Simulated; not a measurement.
# HgIBr: consecutive steps of a trajectory

Theory: DFT PBE+D3(BJ), scalar-relativistic, plane waves, PAW. Cutoff 420 eV, shifted (0.5, 0.5, 0.0 steps) 2×2×1 k-points, Fermi–Dirac smearing of 0.02 eV. The mesh is coarse. Spin–orbit coupling is left out, which can shift energies with elements as heavy as these. No spin polarisation.

18 atoms, starting at 1.00 times the perfect crystal's volume (space group Cmc2_1, the cell as given, not relaxed at this level); Nosé–Hoover thermostat at 200 K, fixed cell; 15 steps of 6 fs. The run is short and not equilibrated. The time step is on the long side.

Positions in Å, velocities in 0.01 Å/fs, forces in eV/Å; dE is the potential energy from the first frame shown.

```xyz
18
Lattice="0.0000 7.1261 0.0000 -7.5541 -3.5631 0.0000 0.0000 0.0000 13.2261" Properties=species:S:1:pos:R:3:v100:R:3:forces:R:3 pbc="T T T" time_fs=30.00 dE_eV=0.0000 T_K=168
Hg   -2.5726    4.7751    6.5859   -0.1804    0.0141   -0.1549    0.0342    0.3157   -0.1775
Hg   -7.5256   -2.3689    6.6127    0.0942   -0.0759   -0.0395   -0.0164   -0.2172    0.2826
Hg   -5.0300    1.2182    6.6303    0.0199    0.0114    0.0136   -0.0059   -0.0925    0.1835
Hg   -2.5318    2.3282   -0.0008   -0.0447   -0.0687   -0.0522    0.0269    0.0684    0.0837
Hg   -7.5403    2.3509    0.0323    0.0455   -0.0076    0.0484   -0.0058   -0.1969   -0.0870
Hg   -5.0352   -1.1807    0.0054    0.0021    0.0906   -0.0493   -0.0144   -0.3235   -0.2437
I    -2.5051    4.3401    1.7845    0.0416    0.0701    0.0282   -0.0177   -0.2063   -0.2106
I     0.0592    0.7858    1.8157    0.1912    0.1054    0.1349   -0.0815   -0.1394   -0.1836
I    -5.1063    0.7429    1.7941   -0.2274   -0.0084    0.0881    0.0869    0.2111    0.1173
I    -2.5080    2.7938    8.3470    0.0325   -0.0621   -0.1198   -0.0097   -0.0016    0.0321
I    -7.5153    2.8091    8.4467    0.1250   -0.0029    0.1925   -0.0524    0.0835   -0.2071
I    -5.0645   -0.7748    8.4229   -0.0893   -0.0672    0.1132    0.0696    0.1474   -0.2042
Br   -2.5090   -0.4046    4.9369    0.0272    0.2277   -0.1220   -0.0238   -0.3337    0.2870
Br    0.0075    3.0746    4.9920    0.0265    0.0109    0.0011    0.0108    0.1204   -0.1490
Br   -5.0235    3.1472    5.0224    0.0408    0.2270    0.1166   -0.0095   -0.0751   -0.0515
Br   -2.5401    0.4139   11.5798   -0.0720   -0.2179   -0.0406    0.0129    0.1875    0.1637
Br    0.0084    3.9569   11.6079    0.0245   -0.2621    0.0621   -0.0273    0.3459    0.2138
Br   -5.0384    4.0599   11.5550   -0.0050    0.0499   -0.1243    0.0231    0.1064    0.1503
18
Lattice="0.0000 7.1261 0.0000 -7.5541 -3.5631 0.0000 0.0000 0.0000 13.2261" Properties=species:S:1:pos:R:3:v100:R:3:forces:R:3 pbc="T T T" time_fs=36.00 dE_eV=0.0274 T_K=156
Hg   -2.5834    4.7762    6.5764   -0.1795    0.0233   -0.1602    0.0415    0.3204   -0.1728
Hg   -7.5199   -2.3736    6.6106    0.0938   -0.0824   -0.0311   -0.0199   -0.2228    0.3016
Hg   -5.0288    1.2188    6.6313    0.0197    0.0087    0.0192   -0.0073   -0.0975    0.2016
Hg   -2.5345    2.3241   -0.0039   -0.0439   -0.0666   -0.0496    0.0323    0.0840    0.0975
Hg   -7.5376    2.3503    0.0352    0.0454   -0.0134    0.0461   -0.0064   -0.1999   -0.0765
Hg   -5.0351   -1.1755    0.0022    0.0017    0.0812   -0.0565   -0.0167   -0.3355   -0.2499
I    -2.5027    4.3440    1.7859    0.0408    0.0598    0.0176   -0.0223   -0.2458   -0.2524
I     0.0706    0.7919    1.8235    0.1874    0.0983    0.1256   -0.0968   -0.1788   -0.2296
I    -5.1198    0.7427    1.7995   -0.2234    0.0012    0.0932    0.1038    0.2102    0.1024
I    -2.5061    2.7901    8.3398    0.0320   -0.0616   -0.1189   -0.0115    0.0261    0.0113
I    -7.5079    2.8090    8.4580    0.1226    0.0013    0.1823   -0.0597    0.1008   -0.2471
I    -5.0697   -0.7786    8.4294   -0.0860   -0.0599    0.1031    0.0812    0.1775   -0.2452
Br   -2.5075   -0.3917    4.9302    0.0253    0.2025   -0.1000   -0.0292   -0.3694    0.3235
Br    0.0091    3.0755    4.9918    0.0274    0.0193   -0.0092    0.0131    0.1101   -0.1364
Br   -5.0211    3.1607    5.0293    0.0400    0.2209    0.1134   -0.0123   -0.1021   -0.0411
Br   -2.5444    0.4012   11.5777   -0.0711   -0.2034   -0.0275    0.0148    0.2206    0.1989
Br    0.0098    3.9420   11.6121    0.0224   -0.2359    0.0786   -0.0319    0.3874    0.2388
Br   -5.0386    4.0631   11.5478   -0.0032    0.0579   -0.1126    0.0273    0.1147    0.1754
18
Lattice="0.0000 7.1261 0.0000 -7.5541 -3.5631 0.0000 0.0000 0.0000 13.2261" Properties=species:S:1:pos:R:3:v100:R:3:forces:R:3 pbc="T T T" time_fs=42.00 dE_eV=0.0541 T_K=145
Hg   -2.5941    4.7779    6.5667   -0.1786    0.0324   -0.1652    0.0492    0.3083   -0.1555
Hg   -7.5143   -2.3788    6.6090    0.0934   -0.0888   -0.0224   -0.0237   -0.2119    0.3063
Hg   -5.0276    1.2193    6.6326    0.0196    0.0059    0.0252   -0.0089   -0.0957    0.2132
Hg   -2.5371    2.3202   -0.0068   -0.0430   -0.0641   -0.0467    0.0373    0.0986    0.1111
Hg   -7.5349    2.3493    0.0379    0.0453   -0.0191    0.0443   -0.0067   -0.1945   -0.0588
Hg   -5.0350   -1.1709   -0.0014    0.0012    0.0718   -0.0637   -0.0192   -0.3302   -0.2395
I    -2.5003    4.3473    1.7866    0.0397    0.0480    0.0053   -0.0273   -0.2786   -0.2871
I     0.0817    0.7976    1.8307    0.1830    0.0895    0.1144   -0.1115   -0.2153   -0.2715
I    -5.1331    0.7431    1.8053   -0.2187    0.0105    0.0976    0.1211    0.1993    0.0798
I    -2.5042    2.7864    8.3327    0.0315   -0.0599   -0.1192   -0.0133    0.0570   -0.0120
I    -7.5006    2.8092    8.4686    0.1200    0.0061    0.1707   -0.0661    0.1119   -0.2789
I    -5.0748   -0.7820    8.4352   -0.0822   -0.0514    0.0913    0.0916    0.2013   -0.2789
Br   -2.5060   -0.3803    4.9249    0.0231    0.1753   -0.0759   -0.0342   -0.3915    0.3469
Br    0.0108    3.0769    4.9909    0.0285    0.0266   -0.0184    0.0155    0.0901   -0.1153
Br   -5.0187    3.1737    5.0360    0.0391    0.2129    0.1110   -0.0155   -0.1295   -0.0308
Br   -2.5486    0.3895   11.5765   -0.0701   -0.1868   -0.0121    0.0165    0.2483    0.2274
Br    0.0111    3.9286   11.6173    0.0200   -0.2072    0.0965   -0.0362    0.4175    0.2524
Br   -5.0388    4.0669   11.5414   -0.0010    0.0664   -0.0995    0.0313    0.1149    0.1910
18
Lattice="0.0000 7.1261 0.0000 -7.5541 -3.5631 0.0000 0.0000 0.0000 13.2261" Properties=species:S:1:pos:R:3:v100:R:3:forces:R:3 pbc="T T T" time_fs=48.00 dE_eV=0.0788 T_K=134
Hg   -2.6048    4.7801    6.5566   -0.1776    0.0410   -0.1698    0.0572    0.2807   -0.1266
Hg   -7.5087   -2.3843    6.6079    0.0929   -0.0949   -0.0137   -0.0278   -0.1859    0.2979
Hg   -5.0265    1.2195    6.6343    0.0193    0.0033    0.0316   -0.0105   -0.0878    0.2187
Hg   -2.5396    2.3165   -0.0095   -0.0420   -0.0612   -0.0435    0.0418    0.1123    0.1247
Hg   -7.5322    2.3480    0.0405    0.0452   -0.0246    0.0431   -0.0068   -0.1818   -0.0351
Hg   -5.0349   -1.1669   -0.0054    0.0006    0.0628   -0.0705   -0.0220   -0.3089   -0.2130
I    -2.4979    4.3498    1.7866    0.0385    0.0348   -0.0084   -0.0327   -0.3046   -0.3146
I     0.0926    0.8027    1.8372    0.1782    0.0792    0.1015   -0.1256   -0.2483   -0.3090
I    -5.1461    0.7440    1.8112   -0.2134    0.0192    0.1009    0.1388    0.1794    0.0504
I    -2.5023    2.7829    8.3255    0.0310   -0.0567   -0.1206   -0.0153    0.0902   -0.0368
I    -7.4935    2.8097    8.4785    0.1172    0.0114    0.1579   -0.0717    0.1167   -0.3025
I    -5.0796   -0.7848    8.4403   -0.0781   -0.0419    0.0782    0.1009    0.2188   -0.3050
Br   -2.5047   -0.3706    4.9211    0.0205    0.1471   -0.0506   -0.0383   -0.4002    0.3577
Br    0.0126    3.0787    4.9896    0.0298    0.0322   -0.0258    0.0181    0.0618   -0.0869
Br   -5.0164    3.1862    5.0426    0.0380    0.2032    0.1095   -0.0192   -0.1568   -0.0212
Br   -2.5528    0.3788   11.5763   -0.0691   -0.1686    0.0052    0.0180    0.2702    0.2489
Br    0.0122    3.9171   11.6237    0.0173   -0.1768    0.1153   -0.0399    0.4370    0.2553
Br   -5.0388    4.0711   11.5359    0.0014    0.0746   -0.0858    0.0350    0.1072    0.1973
18
Lattice="0.0000 7.1261 0.0000 -7.5541 -3.5631 0.0000 0.0000 0.0000 13.2261" Properties=species:S:1:pos:R:3:v100:R:3:forces:R:3 pbc="T T T" time_fs=54.00 dE_eV=0.1004 T_K=126
Hg   -2.6155    4.7828    6.5463   -0.1766    0.0487   -0.1737    0.0656    0.2395   -0.0879
Hg   -7.5032   -2.3902    6.6073    0.0924   -0.1001   -0.0054   -0.0321   -0.1471    0.2779
Hg   -5.0253    1.2197    6.6364    0.0191    0.0009    0.0380   -0.0121   -0.0744    0.2187
Hg   -2.5421    2.3129   -0.0120   -0.0409   -0.0580   -0.0398    0.0457    0.1251    0.1383
Hg   -7.5294    2.3464    0.0430    0.0453   -0.0297    0.0426   -0.0065   -0.1628   -0.0065
Hg   -5.0349   -1.1634   -0.0098   -0.0001    0.0546   -0.0763   -0.0251   -0.2735   -0.1723
I    -2.4956    4.3515    1.7856    0.0370    0.0206   -0.0233   -0.0386   -0.3241   -0.3349
I     0.1031    0.8071    1.8429    0.1729    0.0675    0.0871   -0.1391   -0.2774   -0.3416
I    -5.1587    0.7454    1.8174   -0.2076    0.0269    0.1028    0.1570    0.1517    0.0156
I    -2.5005    2.7796    8.3182    0.0304   -0.0520   -0.1234   -0.0175    0.1245   -0.0621
I    -7.4865    2.8106    8.4875    0.1143    0.0168    0.1444   -0.0766    0.1158   -0.3180
I    -5.0842   -0.7870    8.4446   -0.0736   -0.0319    0.0642    0.1090    0.2300   -0.3234
Br   -2.5035   -0.3626    4.9188    0.0177    0.1188   -0.0249   -0.0415   -0.3961    0.3563
Br    0.0144    3.0807    4.9878    0.0313    0.0355   -0.0310    0.0207    0.0269   -0.0532
Br   -5.0141    3.1981    5.0491    0.0366    0.1917    0.1087   -0.0235   -0.1835   -0.0128
Br   -2.5569    0.3692   11.5771   -0.0680   -0.1491    0.0238    0.0193    0.2863    0.2633
Br    0.0132    3.9074   11.6312    0.0144   -0.1455    0.1340   -0.0432    0.4466    0.2480
Br   -5.0386    4.0758   11.5312    0.0040    0.0822   -0.0719    0.0384    0.0925    0.1944
18
Lattice="0.0000 7.1261 0.0000 -7.5541 -3.5631 0.0000 0.0000 0.0000 13.2261" Properties=species:S:1:pos:R:3:v100:R:3:forces:R:3 pbc="T T T" time_fs=60.00 dE_eV=0.1188 T_K=119
Hg   -2.6260    4.7860    6.5357   -0.1756    0.0552   -0.1766    0.0744    0.1861   -0.0404
Hg   -7.4976   -2.3963    6.6072    0.0920   -0.1042    0.0022   -0.0368   -0.0981    0.2486
Hg   -5.0242    1.2197    6.6389    0.0188   -0.0009    0.0445   -0.0137   -0.0562    0.2135
Hg   -2.5445    2.3095   -0.0143   -0.0397   -0.0546   -0.0359    0.0490    0.1371    0.1520
Hg   -7.5267    2.3444    0.0456    0.0453   -0.0342    0.0432   -0.0060   -0.1384    0.0257
Hg   -5.0349   -1.1603   -0.0146   -0.0009    0.0477   -0.0810   -0.0286   -0.2264   -0.1195
I    -2.4935    4.3523    1.7838    0.0353    0.0056   -0.0390   -0.0449   -0.3373   -0.3478
I     0.1133    0.8108    1.8477    0.1673    0.0546    0.0713   -0.1519   -0.3022   -0.3689
I    -5.1710    0.7472    1.8236   -0.2012    0.0332    0.1033    0.1758    0.1180   -0.0228
I    -2.4987    2.7767    8.3107    0.0297   -0.0458   -0.1276   -0.0199    0.1590   -0.0867
I    -7.4797    2.8117    8.4958    0.1114    0.0220    0.1306   -0.0809    0.1096   -0.3256
I    -5.0884   -0.7886    8.4480   -0.0689   -0.0214    0.0496    0.1159    0.2352   -0.3342
Br   -2.5026   -0.3564    4.9181    0.0147    0.0914    0.0004   -0.0436   -0.3795    0.3433
Br    0.0163    3.0829    4.9858    0.0331    0.0363   -0.0337    0.0234   -0.0126   -0.0161
Br   -5.0120    3.2092    5.0557    0.0349    0.1786    0.1087   -0.0283   -0.2091   -0.0062
Br   -2.5610    0.3609   11.5791   -0.0670   -0.1288    0.0434    0.0203    0.2966    0.2706
Br    0.0139    3.8996   11.6398    0.0112   -0.1139    0.1522   -0.0459    0.4470    0.2313
Br   -5.0383    4.0810   11.5272    0.0070    0.0887   -0.0586    0.0415    0.0713    0.1833
18
Lattice="0.0000 7.1261 0.0000 -7.5541 -3.5631 0.0000 0.0000 0.0000 13.2261" Properties=species:S:1:pos:R:3:v100:R:3:forces:R:3 pbc="T T T" time_fs=66.00 dE_eV=0.1339 T_K=114
Hg   -2.6365    4.7894    6.5251   -0.1747    0.0601   -0.1783    0.0835    0.1223    0.0145
Hg   -7.4921   -2.4027    6.6076    0.0916   -0.1070    0.0088   -0.0417   -0.0418    0.2122
Hg   -5.0230    1.2196    6.6417    0.0186   -0.0023    0.0509   -0.0153   -0.0340    0.2040
Hg   -2.5469    2.3063   -0.0163   -0.0386   -0.0509   -0.0315    0.0514    0.1484    0.1655
Hg   -7.5240    2.3423    0.0482    0.0455   -0.0381    0.0447   -0.0051   -0.1094    0.0605
Hg   -5.0350   -1.1577   -0.0196   -0.0018    0.0423   -0.0842   -0.0324   -0.1705   -0.0573
I    -2.4914    4.3521    1.7809    0.0334   -0.0100   -0.0554   -0.0516   -0.3441   -0.3532
I     0.1232    0.8137    1.8515    0.1613    0.0408    0.0545   -0.1640   -0.3223   -0.3906
I    -5.1828    0.7493    1.8298   -0.1943    0.0380    0.1021    0.1951    0.0800   -0.0631
I    -2.4969    2.7741    8.3029    0.0289   -0.0382   -0.1330   -0.0225    0.1923   -0.1097
I    -7.4731    2.8132    8.5032    0.1085    0.0269    0.1166   -0.0848    0.0987   -0.3259
I    -5.0924   -0.7896    8.4506   -0.0640   -0.0108    0.0346    0.1217    0.2345   -0.3375
Br   -2.5018   -0.3517    4.9189    0.0117    0.0655    0.0245   -0.0443   -0.3509    0.3192
Br    0.0184    3.0851    4.9838    0.0351    0.0341   -0.0337    0.0262   -0.0544    0.0223
Br   -5.0099    3.2195    5.0622    0.0329    0.1639    0.1092   -0.0337   -0.2333   -0.0020
Br   -2.5650    0.3538   11.5823   -0.0660   -0.1081    0.0634    0.0212    0.3010    0.2708
Br    0.0145    3.8937   11.6494    0.0079   -0.0825    0.1693   -0.0480    0.4386    0.2057
Br   -5.0378    4.0865   11.5241    0.0101    0.0936   -0.0464    0.0443    0.0449    0.1646
```

Q: What is the next frame?

A:
```xyz
18
Lattice="0.0000 7.1261 0.0000 -7.5541 -3.5631 0.0000 0.0000 0.0000 13.2261" Properties=species:S:1:pos:R:3:v100:R:3:forces:R:3 pbc="T T T" time_fs=72.00 dE_eV=0.1461 T_K=110
Hg   -2.6470    4.7932    6.5143   -0.1738    0.0631   -0.1787    0.0928    0.0497    0.0759
Hg   -7.4867   -2.4092    6.6083    0.0911   -0.1084    0.0145   -0.0470    0.0190    0.1709
Hg   -5.0219    1.2194    6.6450    0.0183   -0.0029    0.0571   -0.0167   -0.0084    0.1904
Hg   -2.5492    2.3034   -0.0181   -0.0374   -0.0469   -0.0269    0.0532    0.1591    0.1786
Hg   -7.5213    2.3399    0.0510    0.0458   -0.0411    0.0475   -0.0041   -0.0763    0.0967
Hg   -5.0352   -1.1553   -0.0247   -0.0028    0.0387   -0.0857   -0.0365   -0.1090    0.0112
I    -2.4894    4.3511    1.7771    0.0312   -0.0259   -0.0721   -0.0586   -0.3446   -0.3510
I     0.1327    0.8157    1.8542    0.1551    0.0260    0.0367   -0.1752   -0.3373   -0.4063
I    -5.1943    0.7517    1.8358   -0.1867    0.0411    0.0992    0.2147    0.0396   -0.1030
I    -2.4952    2.7721    8.2948    0.0281   -0.0290   -0.1398   -0.0252    0.2234   -0.1297
I    -7.4667    2.8150    8.5098    0.1055    0.0314    0.1030   -0.0883    0.0838   -0.3195
I    -5.0961   -0.7899    8.4522   -0.0589   -0.0003    0.0195    0.1265    0.2282   -0.3334
Br   -2.5012   -0.3485    4.9210    0.0086    0.0420    0.0467   -0.0436   -0.3107    0.2845
Br    0.0205    3.0870    4.9818    0.0375    0.0289   -0.0310    0.0290   -0.0964    0.0598
Br   -5.0080    3.2289    5.0688    0.0306    0.1476    0.1101   -0.0397   -0.2556   -0.0006
Br   -2.5689    0.3479   11.5867   -0.0650   -0.0872    0.0835    0.0219    0.2994    0.2640
Br    0.0149    3.8897   11.6601    0.0044   -0.0520    0.1847   -0.0496    0.4219    0.1718
Br   -5.0371    4.0922   11.5217    0.0135    0.0966   -0.0358    0.0467    0.0143    0.1398
```

Cost: 1 run of about 10 core-minutes (earlier runs that led there not counted), on Arm Neoverse N1 (shared hosts).